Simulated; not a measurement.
The system is GeSe.

```xyz
2
Lattice="0.0000 2.8085 2.8085 2.8085 0.0000 2.8085 2.8085 2.8085 0.0000" Properties=species:S:1:pos:R:3 pbc="T T T"
Se    2.8085    2.8085    2.8085
Ge    0.0000    0.0000    0.0000
```

Measurements of this composition are mostly on another form, of space group No. 62.

```yaml
Program: an electronic-structure code
Task: relaxation of cell and atoms
Functional: BLYP
Potentials_or_basis: all-electron LAPW, scalar-relativistic
Basis_error_allowed: 0.001 eV/atom
k_mesh: 8 × 8 × 8
Occupations: fermi-dirac, width 0.05 eV
Spin: no spin polarisation
```

At the start: volume 22.15 Å³/atom.

Where does the relaxation end?

Over 5 steps the energy falls by 48.8 meV/atom and the volume is 24.74 Å³/atom (+11.7 %); space group Fm-3m (No. 225, to 0.05 Å).

The path:
| step | energy change (eV) | largest force (eV/Å) | volume (Å³) |
| --- | --- | --- | --- |
| 1 | 0.0000 | 0.0000 | 44.30 |
| 2 | -0.0908 | 0.0000 | 51.00 |
| 3 | -0.0973 | 0.0000 | 49.71 |
| 4 | -0.0975 | 0.0000 | 49.48 |
| 5 | -0.0975 | 0.0000 | 49.48 |

Final structure:
```
Se Ge
1.0
     0.00000    2.91390    2.91390
     2.91390    0.00000    2.91390
     2.91390    2.91390    0.00000
Se Ge
1 1
Direct
  0.50000 0.50000 0.50000
  0.00000 0.00000 0.00000
```

Run time: the BLYP cell relaxation behind this (2 atoms in its input) took 28 s of wall time on one thread of Arm Neoverse V1, with a peak memory of 0.29 GiB. Command: `dft run input.yaml --threads 1 --pin off --max-ram 3072MiB --backend cpu --events-out ev --progress --plain --runs-dir out`. The host was shared with other jobs. The program was a development build.
